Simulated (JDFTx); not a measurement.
Ti2O:

```xyz
3
Lattice="2.9194 0.0000 0.0000 -1.4597 2.5283 0.0000 0.0000 0.0000 4.7130" Properties=species:S:1:pos:R:3 pbc="T T T"
Ti    0.0000    1.6855    3.3993
Ti    1.4597    0.8428    1.3137
O     0.0000    0.0000    0.0000
```

```yaml
Program: JDFTx 1.7.0 (patched build)
Task: single point
Functional: PBE
Potentials_or_basis: PseudoDojo-SR-PBE-0.5-standard with smoothed tails
Cutoff: 1143 eV
Density_cutoff: 9143 eV
k_mesh: 10 × 10 × 6
Occupations: fermi-dirac, width 0.05 eV
Spin: no spin polarisation
```

On this cell: pressure 11.7 GPa; largest force 1.133 eV/Å; band gap on the k mesh none (metal or under the smearing width).

The same run follows on a disturbed copy (atoms moved at random, drawn with an rms of 0.05 Å):

```
CELL_PARAMETERS angstrom
2.91940 0.00000 0.00000
-1.45970 2.52827 0.00000
0.00000 0.00000 4.71300
ATOMIC_POSITIONS crystal
Ti 0.34209 0.66171 0.72915
Ti 0.67207 0.34325 0.28370
O 0.01266 0.01127 0.00122
```

What does the disturbed cell give?

The energy (extrapolated to zero smearing) moves by -1.5 meV/atom; pressure 11.8 GPa; largest force 1.135 eV/Å; band gap on the k mesh none (metal or under the smearing width).

Forces on the atoms (eV/Å):
```
Ti  -0.079  0.213  0.796
Ti   0.109 -0.006 -1.130
O   -0.030 -0.207  0.333
```

Stress tensor (GPa, compression positive):
```
10.19 -0.32  0.09
-0.32  9.76 -0.31
 0.09 -0.31 15.41
```

Caveats: semilocal functionals often make such compounds metallic where correlation or magnetic order opens a gap, which also shifts bond lengths; forces of over 1 eV/Å show positions far from the minimum, so gaps and moduli don't describe the material at rest (some runs).

Of two timed runs behind this (PBE single point; inputs of 3 atoms), the shorter needed 7.8 min of wall time and the longer 37 min, on one thread of Arm Neoverse V1. Launch command: `jdftx -c 1 -i Ti2O.in -o Ti2O.out`. The hosts were shared with other jobs, which can slow a run.
